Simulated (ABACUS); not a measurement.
CsH under changes of volume

One of the cells (32.401 Å³/atom); the others are scaled copies at fixed shape and fractional positions:

```
Cs H
1.0
     0.00000    3.18800    3.18800
     3.18800    0.00000    3.18800
     3.18800    3.18800    0.00000
Cs H
1 1
Direct
  0.00000 0.00000 0.00000
  0.50000 0.50000 0.50000
```

* Program: ABACUS 3.10.1
* Functional: PBEsol
* Potentials or basis: PseudoDojo NC SR 0.4.1 PBEsol standard
* Cutoff: 993 eV
* Density cutoff: 3973 eV
* Basis: plane waves
* k mesh: 7 × 7 × 7
* Occupations: fermi-dirac, width 0.05 eV
* Spin: no spin polarisation

```csv
volume (Å³/atom),energy over the lowest point (meV/atom),pressure (GPa),gap on the mesh (eV)
30.457,0.00,0.0,2.34
31.105,0.33,-0.2,2.37
31.753,1.45,-0.4,2.39
32.401,?,?,?
33.049,5.79,-0.7,2.43
33.697,8.86,-0.8,2.45
34.345,12.47,-1.0,2.46
```

Question: What does the run at 32.401 Å³/atom give?

Answer: Energy over the lowest point 3.30 meV/atom; pressure -0.5 GPa; gap on the mesh 2.41 eV.

Worked out: A Birch-Murnaghan fit of order 3 (a polynomial in V^(-2/3)) to the other rows has its minimum at 30.53 Å³/atom with B0 = V·E''(V) = 10.2 GPa and B' = 3.9. It gives 3.30 meV/atom at 32.401 Å³/atom, against the run's 3.30, and -dE/dV = -0.5 GPa, against -0.5. A straight line through the other rows of the gap, of slope 1 eV per unit of ln V (its deformation potential), gives 2.41 eV, against the run's 2.41.

Energies are extrapolated to zero smearing.

Caveats: spin-orbit coupling is left out, which moves the levels of the heavy elements; an odd mesh through Γ misses points on the zone boundary, where band edges often lie.

Cost: 7 timed runs behind this (PBEsol equation of state; inputs of 2 atoms) took 4.3 to 4.8 s of wall time each (median 4.5 s), on 4 MPI ranks of Intel Xeon Platinum 8488C (Sapphire Rapids). Launch command: `OMP_NUM_THREADS=1 mpirun -np 4 abacus > log`. The hosts were shared with other jobs, which can slow a run.
